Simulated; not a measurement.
# Al$_{3}$Ru$_{2}$ (I4/mmm) under several functionals

Plane-wave DFT with scalar-relativistic PAW potentials. The same structure was relaxed (cell and atoms, symmetry kept) in separate runs at each level. Whether it is the stable form of this composition wasn't checked. No spin polarisation.

**Question.** How do the levels LDA, PBE, PBE+D3(BJ), PBEsol, r2SCAN compare?

**Answer.**
```tsv
level	cutoff (eV)	k mesh	V (Å³/atom)	a (Å)	c (Å)	B0 (GPa)
LDA	420	16×16×16	13.157	3.051	14.132	–
PBE+D3(BJ)	420	16×16×16	13.373	3.071	14.182	–
PBEsol	420	16×16×16	13.461	3.073	14.252	189
r2SCAN	500	16×16×16	13.518	3.077	14.274	–
PBE	420	16×16×16	13.813	3.102	14.360	–
```

The usual order of volumes, LDA < PBEsol < PBE, holds here (13.157, 13.461, 13.813 Å³/atom). As a rule LDA overbinds; PBEsol, built on the gradient expansion of slowly varying densities, lies between LDA and PBE; PBE's stronger gradient term for exchange weakens bonds. Adding D3 to PBE changes the volume by -3.2 %; the term is attractive, so it pulls cells in. In metals the pairwise form ignores screening by the conduction electrons and often pulls in too far. r2SCAN lies 2.1 % under PBE in volume.

Cost: 12 of the runs behind this (inputs of 5 atoms) took 52 s to 6.9 min of wall time each (median 84 s), on 1 to 2 threads of various AMD EPYC and Intel Xeon processors. The hosts were shared, so the times are rough. The program was a development build.
